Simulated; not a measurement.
# AlGaN2 (P3m1): notebook

One crystal, AlGaN2, is run at these levels: PBE, r2SCAN, LDA; tasks: Born charges and dielectric tensor, band structure, single point, equation of state.

All numbers are computed with an electronic-structure code; they aren't measurements. Logs are shortened: lines on timing, memory, paths and dates and some standing lists are left out, and cuts for length are marked.

## 1. The structure

Symmetry: P3m1, No. 156, trigonal system. Conventional cell: a = 3.145 Å, b = 3.145 Å, c = 5.097 Å, α = 90.00°, β = 90.00°, γ = 120.00°. Around Ga (site symmetry 3m) lie 4 N at 1.93 to 1.96 Å. Al (site symmetry 3m) has 4 N at 1.89 to 1.90 Å as nearest neighbours. N (site symmetry 3m) has 1 Al at 1.89 Å and 3 Ga at 1.93 Å as nearest neighbours. Around N (site symmetry 3m) lie 3 Al at 1.90 Å and 1 Ga at 1.96 Å.

The cell comes from a database or a generator and needn't be the stable form of this composition.

## 2. Born charges and dielectric tensor, PBE

input.yaml

```yaml
crystal:
  lattice:
    - [3.1452826441, 0.0, 0.0]
    - [-1.572641322, 2.7238946718, 0.0]
    - [0.0, 0.0, 5.09689373]
  atoms:
    - { symbol: Ga, position: [0.6666666667, 0.3333333333, 0.49717421] }
    - { symbol: Al, position: [0.0, 0.0, 0.99926377] }
    - { symbol: "N", position: [0.0, 0.0, 0.62815839] }
    - { symbol: "N", position: [0.6666666667, 0.3333333333, 0.11180364] }
hamiltonian:
  xc: pbe
  pseudopotentials: { kind: paw }
kpoints:
  mp_grid: { grid: [8, 8, 6] }
scf:
  occupations: { method: fixed }
output:
  eigenvalues: true
dielectric:
  method: response
```

Potentials or basis: built-in PAW.

The run is started by

```sh
$ dft run input.yaml --threads 2 --pin off --max-ram 5632MiB --backend cpu --events-out ev --progress --plain --runs-dir out
```

The program printed:

```text
Warning: RAYON_NUM_THREADS=2 ignored (pool sized by the plan → 2); use --threads N
Engine: dft, x86_64-unknown-linux-gnu
Pseudopotentials: kind: paw
Pseudopotential: Ga, paw, valence charge 13, recommended cutoff 420 eV (normal), Ga.paw
Pseudopotential: Al, paw, valence charge 3, recommended cutoff 420 eV (normal), Al.paw
Pseudopotential: N, paw, valence charge 5, recommended cutoff 420 eV (normal), N.paw
Functional definition: PBE
  parameter kappa = 0.804
  parameter beta = 0.06672455060314922
  exchange = pbe_x(kappa = kappa, mu = beta*pi^2/3)
  correlation = pbe_c(beta = beta)
Crystal: 4 atoms, lattice volume = 43.667 Å³
Basis set: ecut = 420 eV, 845 PW (Γ), exchange–correlation on 48×48×72 points (8 copies of the dense FFT grid, shifted against one another)
Bands: 17, of which v1, the nominal top of the filled ones, is band 13 counted from 1 (12 counted from 0)
Symmetry: 6 space group operations
k-points: 114 of 384 (irreducible under 2 space group operations, time reversal used)
Non-local potential: Ga, projectors of the file, l = 0: 2, l = 1: 2, l = 2: 3, l = 3: 1
Non-local potential: Al, projectors of the file, l = 0: 2, l = 1: 2, l = 2: 1
Non-local potential: N, projectors of the file, l = 0: 2, l = 1: 2, l = 2: 1
PAW form: soft (Blöchl's): semilocal exchange-correlation on the pseudo side does not see the compensation charge
PAW one-centre angular grid: Ga, 590 points (default); XC on 64 Gauss nodes
PAW one-centre angular grid: Al, 110 points (default); XC on 64 Gauss nodes
PAW one-centre angular grid: N, 110 points (default); XC on 64 Gauss nodes
Initial density: superposition of atomic densities (neutral atoms: chi_scale 0, normalization atom), corrected by the library's trained network
Initial wavefunctions: pseudopotential atomic-orbital guess
Functional: x = pbe(κ = 0.804, μ = 0.2195149727645171), c = pbe(β = 0.06672455060314922)
SCF iter   1: F=—  HF=-5092.117982 eV  |F-HF|=—  |Δ(HF+E_count)|=         —  Δρ=1.83e-3  dr2=3.35e-3  ethr=1.77e-3  ⟨swp⟩=4.5  Hψ=8369  notcnv=0  defer=171
preconditioner: auto → none  [insulator: Δε(μ)=2.890 eV  Ē_g=15.656 eV  n_scr=10 (ndim 8)  ℏωp=28.7 eV  f_vac=0.000  ε∞_Penn≈4.3]
SCF iter   2: F=—  HF=-5092.117718 eV  |F-HF|=—  |Δ(HF+E_count)|=   2.64e-4  Δρ=1.92e-3  dr2=1.50e-3  ethr=1.29e-5  ⟨swp⟩=2.5  Hψ=4101  notcnv=0  defer=228
SCF iter   3: F=—  HF=-5092.117426 eV  |F-HF|=—  |Δ(HF+E_count)|=   2.92e-4  Δρ=5.00e-4  dr2=7.74e-5  ethr=5.75e-6  ⟨swp⟩=2.0  Hψ=2783  notcnv=0  defer=228
SCF iter   4: F=—  HF=-5092.117474 eV  |F-HF|=—  |Δ(HF+E_count)|=   4.81e-5  Δρ=2.05e-4  dr2=1.11e-5  ethr=2.98e-7  ⟨swp⟩=2.9  Hψ=3533  notcnv=0  defer=157
SCF iter   5: F=—  HF=-5092.117480 eV  |F-HF|=—  |Δ(HF+E_count)|=   6.21e-6  Δρ=8.63e-5  dr2=1.21e-6  ethr=4.29e-8  ⟨swp⟩=2.9  Hψ=3374  notcnv=0  defer=1
SCF iter   6: F=—  HF=-5092.117483 eV  |F-HF|=—  |Δ(HF+E_count)|=   3.49e-6  Δρ=1.51e-5  dr2=6.99e-8  ethr=4.67e-9  ⟨swp⟩=2.0  Hψ=2893  notcnv=0
SCF iter   7: F=—  HF=-5092.117484 eV  |F-HF|=—  |Δ(HF+E_count)|=   6.22e-8  Δρ=4.27e-6  dr2=5.54e-9  ethr=2.69e-10  ⟨swp⟩=2.0  Hψ=2622  notcnv=0
SCF iter   8: F=—  HF=-5092.117484 eV  |F-HF|=—  |Δ(HF+E_count)|=   6.65e-9  Δρ=9.24e-7  dr2=1.95e-10  ethr=2.13e-11  ⟨swp⟩=2.0  Hψ=3165  notcnv=0
SCF iter   9: F=-5092.117484 eV  HF=-5092.117484 eV  |F-HF|=1.09e-11  |Δ(HF+E_count)|=  3.17e-10  Δρ=1.74e-7  dr2=4.95e-12  ethr=1.00e-12  ⟨swp⟩=3.2  Hψ=6140  notcnv=0
SCF 1 converged in 9 iterations: F = -5092.117484 eV  dr2 = 4.95e-12
NSCF: frozen V_eff on 2 k-points
DFPT response loops at Γ: preconditioner auto → Resta (q_TF=auto, 2.502 Å⁻¹)  ε∞=4.6 (no band partly filled); β = 1.00, the filter's whole step (`scf.mixing.beta` (0.50) is not read by the response loops at its default; to damp them type it under 1.00, their step now; it binds the ground state too); Broyden in place of MSR1
── the response to a field inside a basis, on 8×8×6 k-points: an SCF that follows is theirs, and a resumed run solves both again ──
Bands: 14, of which v1, the nominal top of the filled ones, is band 13 counted from 1 (12 counted from 0)
k-points: 108 of 384 (irreducible under 2 space group operations, time reversal used)
Initial density: handed on by an earlier stage of this run
Initial wavefunctions: pseudopotential atomic-orbital guess (no wavefunctions were taken with the density)
Eigensolver: Dense (108 Hₖ)
SCF iter   1: F=—  HF=-5092.120513 eV  |F-HF|=—  |Δ(HF+E_count)|=         —  Δρ=4.70e-4  dr2=1.93e-5  ethr=1.00e-1
preconditioner: auto → none  [insulator: Δε(μ)=3.355 eV  Ē_g=13.752 eV  n_scr=10 (ndim 8)  ℏωp=28.7 eV  f_vac=0.000  ε∞_Penn≈5.3]
SCF iter   2: F=—  HF=-5092.120528 eV  |F-HF|=—  |Δ(HF+E_count)|=   1.49e-5  Δρ=2.62e-4  dr2=8.61e-6  ethr=7.42e-8
SCF iter   3: F=—  HF=-5092.120536 eV  |F-HF|=—  |Δ(HF+E_count)|=   8.12e-6  Δρ=9.54e-5  dr2=3.55e-6  ethr=3.31e-8
SCF iter   4: F=-5092.120534 eV  HF=-5092.120534 eV  |F-HF|=8.21e-9  |Δ(HF+E_count)|=   1.52e-6  Δρ=1.35e-5  dr2=4.95e-8  ethr=1.37e-8
SCF 1 converged in 4 iterations: F = -5092.120534 eV  dr2 = 4.95e-8
DFPT response loops at Γ: preconditioner auto → Resta (q_TF=auto, 2.502 Å⁻¹)  ε∞=4.2 (no band partly filled); β = 1.00, the filter's whole step (`scf.mixing.beta` (0.50) is not read by the response loops at its default; to damp them type it under 1.00, their step now; it binds the ground state too); Broyden in place of MSR1
SCF converged after 9 iterations
Free energy (F): -5092.117484 eV
Harris-Foulkes:  -5092.117484 eV  (|F-HF|=1.09e-11)
Internal energy: -5092.117484 eV  (E = F + TS)
E sigma→0 (E₀):  -5092.117484 eV
Fermi energy:    8.551130 eV
--- Per-component energies (eV) ---
  E_band       = 2.479165
  E_kinetic    = 406.817660
  E_local      = -2558.144768  (includes V_loc(G=0)·N_el)
  E_nonlocal   = 529.883299
  E_hartree    = 1163.419863
  E_xc         = -230.749624
  E_vxc        = -242.268519  (∫ρ·V_xc dr)
  E_paw        = -2715.527479  (= ΣΔE_a)
  E_vpaw       = -460.648371  (= ΣTr[D̂ρ^β])
  E_aug_tail   = 0.000148  (compensation charges beyond the density's cutoff)
  E_ewald      = -1687.816583
  E_smearing   = -0.000000  (= −TS)
  E_closure    = 0.000000  (closes the sum)
  Σ components = -5092.117484   (vs F -5092.117484, Δ=0.00e0)
--- Band table (eV; the first three rows and the last of 114) ---
  k-point 0: bands = ["-7.1154", "-5.8414", "-4.6399", "-4.6399", "-4.3692", "-4.3692", "-3.5933", "1.9549", "7.4357", "7.4357", "8.4227", "8.5511", "8.5511", "11.4271", "14.1045", "18.2525", "19.1146"]
  k-point 1: bands = ["-7.0293", "-5.8817", "-4.6399", "-4.6399", "-4.3695", "-4.3695", "-3.7864", "2.3730", "7.4766", "7.4766", "7.7654", "8.5068", "8.5068", "11.9785", "14.1654", "18.0769", "19.0884"]
  k-point 2: bands = ["-6.8048", "-6.0128", "-4.6400", "-4.6400", "-4.3702", "-4.3702", "-4.1373", "3.4009", "6.4784", "7.5713", "7.5713", "8.4055", "8.4055", "12.9272", "14.2498", "17.7123", "18.6896"]
  k-point 113: bands = ["-6.0522", "-5.2343", "-4.5404", "-4.4616", "-4.3867", "-3.9005", "-3.0702", "2.6853", "3.4741", "5.2881", "5.3921", "7.0662", "7.3024", "14.4613", "14.9570", "16.6255", "17.2955"]
--- Dielectric response (ions clamped): 3 representative field directions + reference, inside a basis on a mesh of 384 k-points (Σ response iterations 15) ---
  ε∞ (high-frequency dielectric tensor):
        5.043532     0.000000     0.000000
       -0.000000     5.043532    -0.000000
        0.000000    -0.000000     5.212941
  Born effective charges Z* (e; rows j = field, columns β = displacement):
    site 0:
         2.62479   -0.00000    0.00000
        -0.00000    2.62479   -0.00000
         0.00000   -0.00000    2.59264
    site 1:
         2.50905   -0.00000    0.00000
        -0.00000    2.50905   -0.00000
         0.00000   -0.00000    2.83124
    site 2:
        -2.65744    0.00000   -0.00000
         0.00000   -2.65744    0.00000
        -0.00000    0.00000   -2.70019
    site 3:
        -2.47640    0.00000   -0.00000
         0.00000   -2.47640    0.00000
        -0.00000    0.00000   -2.72368
  Z* charge neutrality: 5.850e-3 e pre-enforcement
  solved inside a basis spanned on kpoints, on 8×8×6 k-points, its susceptibility summed on 14×14×8: ε∞ is read to err by 1.7e-2, Z* by 1.9e-2 e (field_mesh: kpoints solves on kpoints); Z* is corrected for what the basis lacks
```

It took 2 min on 2 threads of Intel Xeon at 2.50GHz (Skylake/Cascade Lake), shared host; peak memory 0.83 GiB.

What came out:

| Property | Result |
| --- | --- |
| Free energy | -5092.1175 eV |
| Band gap on the k mesh | 2.88 eV, direct |
| Electronic dielectric tensor (diagonal) | 5.04, 5.04, 5.21 |
| Born charges (mean of the diagonal) | Ga +2.61; Al +2.62; N -2.67, -2.56 e |

Levels at points of the mesh, in eV from the valence-band top:
| k point | band 10 | band 11 | band 12 | band 13 | band 14 | band 15 | band 16 | band 17 |
| --- | --- | --- | --- | --- | --- | --- | --- | --- |
| (0.00, 0.00, 0.00) | -1.12 | -0.13 | 0.00 | 0.00 | 2.88 | 5.55 | 9.70 | 10.56 |
| (0.00, 0.00, -0.50) | -0.92 | -0.92 | -0.21 | -0.21 | 4.92 | 5.65 | 8.98 | 9.65 |
| (0.00, -0.50, 0.00) | -3.85 | -2.45 | -2.09 | -0.87 | 5.25 | 5.87 | 6.79 | 9.75 |
| (0.00, -0.50, -0.50) | -1.95 | -1.84 | -1.63 | -1.43 | 4.54 | 5.10 | 7.80 | 9.06 |
| (-0.50, 0.00, 0.00) | -3.85 | -2.45 | -2.09 | -0.87 | 5.25 | 5.87 | 6.79 | 9.75 |
| (-0.50, 0.00, -0.50) | -1.95 | -1.84 | -1.63 | -1.43 | 4.54 | 5.10 | 7.80 | 9.06 |

Electronic dielectric tensor:
```
5.04 0.00 0.00
0.00 5.04 0.00
0.00 0.00 5.21
```

Born effective charge tensors (e):
atom 1, Ga
```
2.62 0.00 0.00
0.00 2.62 0.00
0.00 0.00 2.59
```
atom 2, Al
```
2.51 0.00 0.00
0.00 2.51 0.00
0.00 0.00 2.83
```
atom 3, N
```
-2.66  0.00  0.00
 0.00 -2.66  0.00
 0.00  0.00 -2.70
```
atom 4, N
```
-2.48  0.00  0.00
 0.00 -2.48  0.00
 0.00  0.00 -2.72
```

As with any semilocal functional, this PBE gap is likely too small.

(Part 1 of 2 ends here.)
